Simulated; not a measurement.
**Compressing Ti$_{2}$CS: a fit and a missing row**

Ti$_{2}$CS, P6_3/mmc, a = 3.203 Å, c = 11.260 Å. The structure is a COD entry; whether it is the stable form wasn't checked. The program: PBE, PAW, 420 eV, Γ-centred 12×12×4 mesh on 8 atoms, Gaussian smearing 0.10 eV; no spin polarisation. Shape and atoms are relaxed at each volume; pressure is positive in compression.

```tsv
V (Å³/atom)	P (GPa)
11.006	30.00
11.381	20.62
11.756	12.63
12.131	?
12.506	0.01
12.881	-4.94
13.257	-9.16
13.757	-13.83
```

Take V0 = 12.506 Å³/atom, count pressures from its P0 = 0.01 GPa, fit the third-order Birch–Murnaghan form to the other rows, and predict the missing pressure.

With the Eulerian strain f = ½[(V0/V)^(2/3) − 1] and y = (P − P0)/[3f(1 + 2f)^(5/2)], the form is the line y = B0 + 1.5 B0 (B0′ − 4) f. Rows (f, y): 0.04446, 181.7; 0.03243, 181.0; 0.02105, 180.3; -0.00975, 177.8; -0.01907, 176.7; -0.03079, 175.6. Means f = 0.006388, y = 178.85; Σ(Δf)² = 0.004633, ΣΔfΔy = 0.3783; the slope is their ratio. y = 178.3 + 81.64 f GPa, so B0 = 178.3 GPa and B0′ = 4 + 2 × (81.64)/(3 × 178.3) = 4.31. At V = 12.131, f = 0.01025, y = 179.14 and P = 5.81 GPa. The run gave 5.81 GPa, the same to the digits shown.

Cost: 8 runs of about 8.3 core-minutes in all, on Arm Neoverse V2 (shared hosts).